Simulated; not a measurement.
The calculation used DFT PBE, scalar-relativistic, plane waves, PAW.

Plane waves to 420 eV, a k mesh through Γ of 6×6×6 on the computed 2-atom cell and Gaussian smearing (0.02 eV); no spin polarisation.

Structure with the computed forces (eV/Å) in the last three columns:

```xyz
2
Lattice="0.0000 3.2740 3.2740 3.2740 0.0000 3.2740 3.2740 3.2740 0.0000" Properties=species:S:1:pos:R:3:forces:R:3 pbc="T T T" pressure_GPa=1.47
Rb    0.0000    0.0000    0.0000   -0.3320   -0.0440   -0.0560
Cl    3.0565    3.2384    3.2285    0.3320    0.0440    0.0560
```

Stress tensor (GPa, compression positive):

```
 2.20 -0.05 -0.06
-0.05  1.09 -0.01
-0.06 -0.01  1.11
```

Timing: the PBE single point behind this (2 atoms in its input) took 7.9 s of wall time on one thread (processor not recorded). The program was a development build.
